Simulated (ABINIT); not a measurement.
Crystal: MnSe.

```
Se Mn
1.0
     0.00000    2.73429    2.73429
     2.73429    0.00000    2.73429
     2.73429    2.73429    0.00000
Se Mn
1 1
Direct
  0.50000 0.50000 0.50000
  0.00000 0.00000 0.00000
```

The cell is a database's computed one.

Base run:

- Program: ABINIT 10.8.3 (patched build)
- Functional: HCTH407
- Potentials or basis: JTH PAW PBE v2.0
- Cutoff: 707 eV
- k mesh: 8 × 8 × 8
- Occupations: fermi-dirac, width 0.05 eV
- Spin: collinear spin, ferromagnetic start
- Starting moments: [0.0, 4.0] μB

Its results: band gap on the k mesh none (metal or under the smearing width); pressure 3.3 GPa; net moment 4.96 μB per cell; site moments Se +0.11; Mn +4.34 μB.

After a change of settings the same cell gave: band gap on the k mesh none (metal or under the smearing width); pressure -0.3 GPa; net moment 4.74 μB per cell; site moments Se +0.09; Mn +4.16 μB. Which change was it?
A. functional from HCTH407 to PBEsol; k mesh from 8 × 8 × 8 to 6 × 6 × 6
B. functional from HCTH407 to PBE; k mesh from 8 × 8 × 8 to 10 × 10 × 10
C. functional from HCTH407 to PBEsol; k mesh from 8 × 8 × 8 to 10 × 10 × 10
D. functional from HCTH407 to revPBE

D.

Caveats: the PAW data sets were made with another functional, which shifts forces and pressure a little; a cell with one magnetic atom can't hold antiferromagnetic order, which such compounds often take; semilocal functionals often make such compounds metallic where correlation or magnetic order opens a gap, which also shifts bond lengths.

Cost: 8 timed runs behind this (inputs of 2 atoms) took 21 s to 5.3 min of wall time each (median 2.6 min), on one thread of Arm Neoverse V1. For example: PBEsol single point (3 runs), 41 s to 2.8 min each; PBE single point (2 runs), 21 s to 2.5 min each; revPBE band structure, 4 min; HCTH407 band structure, 5.3 min. Launch command: `abinit run.abi > log 2>&1`. This isn't a like-for-like benchmark. The hosts were shared with other jobs, which can slow a run.
